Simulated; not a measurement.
## Varying the input for MnAu

All trials start from this input:

```yaml
crystal:
  lattice:
    - [3.20775807, 0.0, 0.0]
    - [0.0, 3.20775807, 0.0]
    - [0.0, 0.0, 3.20775807]
  atoms:
    - { symbol: Mn, position: [0.5, 0.5, 0.5], spin: 4.0 }
    - { symbol: Au, position: [0.0, 0.0, 0.0] }
basis:
  ecutwfc: 420
kpoints:
  mp_grid: { grid: [4, 4, 4] }
hamiltonian:
  xc: pbe
scf:
  occupations: { method: gaussian, width: 0.1 }
  lower_state_search: "off"
output:
  forces: true
  stress: true
  eigenvalues: true
  populations: true
magnetization:
  spin_polarized: true
```

Command:

```bash
dft run input.yaml --threads 1 --pin off --max-ram 1331MiB --backend cpu --events-out ev --progress --plain --runs-dir out
```

The run converges in 13 SCF iterations on 10 irreducible k-points: pressure 1.36 GPa, no gap, cell moment 4.34 μB.

These settings were drawn at random to show what each does; none of the numbers is a converged property of the crystal. Each trial's input is given as a difference from the reference's; energies are extrapolated to zero smearing where there is one, and pressure is positive in compression.

Trial 1:

```diff
 crystal:
   atoms:
-    - { symbol: Mn, position: [0.5, 0.5, 0.5], spin: 4.0 }
-    - { symbol: Au, position: [0.0, 0.0, 0.0] }
+    - { symbol: Mn, position: [0.5, 0.5, 0.5], spin: 4.46 }
+    - { symbol: Au, position: [0.0, 0.0, 0.0], spin: 0.17 }
 basis:
-  ecutwfc: 420
+  ecutwfc: 180
 hamiltonian:
+  hubbard: { sites: [{ species: Mn, l: d, u: 7.4, j: 0.75 }] }
```

The run converges in 13 SCF iterations on 10 irreducible k-points: pressure 16.14 GPa (unreliable at so low a cutoff), no gap, cell moment 4.72 μB. It warns that the cutoff lies under the recommended one, 420 eV for these potentials; that the count of filled bands differs between k-points. Under a U the state reached may not be the lowest.

Trial 2 (volume scaled):

```diff
 crystal:
   lattice:
-    - [3.20775807, 0.0, 0.0]
-    - [0.0, 3.20775807, 0.0]
-    - [0.0, 0.0, 3.20775807]
+    - [3.3113048709, 0.0, 0.0]
+    - [0.0, 3.3113048709, 0.0]
+    - [0.0, 0.0, 3.3113048709]
   atoms:
-    - { symbol: Mn, position: [0.5, 0.5, 0.5], spin: 4.0 }
-    - { symbol: Au, position: [0.0, 0.0, 0.0] }
+    - { symbol: Mn, position: [0.5, 0.5, 0.5], spin: 4.46 }
+    - { symbol: Au, position: [0.0, 0.0, 0.0], spin: 0.17 }
 hamiltonian:
-  xc: pbe
+  xc: lda
 scf:
-  occupations: { method: gaussian, width: 0.1 }
+  occupations: { method: tetrahedron_uncorrected }
+  convergence: { dr2_threshold: "1e-10 eV" }
```

The run converges in 20 SCF iterations on 10 irreducible k-points: pressure -18.14 GPa, no gap, cell moment 4.01 μB. It warns that the printed bands weren't solved further after the SCF.

Trial 3:

```diff
 crystal:
   atoms:
-    - { symbol: Mn, position: [0.5, 0.5, 0.5], spin: 4.0 }
-    - { symbol: Au, position: [0.0, 0.0, 0.0] }
+    - { symbol: Mn, position: [0.5, 0.5, 0.5], spin: 4.46 }
+    - { symbol: Au, position: [0.0, 0.0, 0.0], spin: 0.17 }
 basis:
-  ecutwfc: 420
+  ecutwfc: 170
 kpoints:
-  mp_grid: { grid: [4, 4, 4] }
+  mp_grid: { kspacing: 0.62 }
 hamiltonian:
-  xc: pbe
+  xc: r2scan
+  hubbard:
+    sites: [{ species: Mn, l: d, u: 3.5, j: 0.65 }]
+    projectors: ortho-atomic
 scf:
+  max_iter: 60
```

The run converges in 16 SCF iterations on 10 irreducible k-points: pressure -14.91 GPa (unreliable at so low a cutoff), no gap, cell moment 4.72 μB. It warns that the cutoff lies under the recommended one, 500 eV for these potentials; that the count of filled bands differs between k-points; that the state wasn't tested for a lower one.

Wall time of the runs with 2 atoms in the input: PBE+U single point, 4.7 s; r2SCAN+U single point, 5 s; LDA single point, 5 s; PBE single point, 5.3 s. They ran on one thread (processor not recorded). The times give a sense of scale, and aren't a controlled comparison. The program was a development build.
